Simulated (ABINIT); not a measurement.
# YN: changing spin-orbit coupling

```cif
data_structure
_symmetry_space_group_name_H-M 'Fm-3m'
_symmetry_Int_Tables_number 225
_cell_length_a 4.8770
_cell_length_b 4.8770
_cell_length_c 4.8770
_cell_angle_alpha 90.000
_cell_angle_beta 90.000
_cell_angle_gamma 90.000
_cell_volume 116.00
loop_
_atom_site_label
_atom_site_type_symbol
_atom_site_symmetry_multiplicity
_atom_site_Wyckoff_symbol
_atom_site_fract_x
_atom_site_fract_y
_atom_site_fract_z
_atom_site_occupancy
Y1 Y 4 a 0.00000 0.00000 0.00000 1
N1 N 4 b 0.50000 0.00000 0.00000 1
```

Kept alike: task band structure; functional PBE; k mesh 9 × 9 × 9; occupations fermi-dirac, width 0.05 eV. Program: ABINIT, JTH PAW PBE v2.0, cutoff 707 eV. The mesh is that of the run's cell of 2 atoms.

| spin-orbit coupling | band gap (eV) |
| --- | --- |
| off | 0.179 |
| on | 0.160 |

Gaps are the smaller of the mesh's and the band path's.

The band gap runs from 0.160 (on) to 0.179 eV (off). Spin-orbit coupling splits p and d bands at the edges, and the more so the heavier the atoms.

Wall time of the runs with 2 atoms in the input: PBE band structure, 48 s; PBE band structure with spin-orbit coupling, 3.6 min. They ran on one thread of Arm Neoverse V1. Launch command: `abinit run.abi > log 2>&1`. The times give a sense of scale, and aren't a controlled comparison. The hosts were shared with other jobs, which can slow a run.
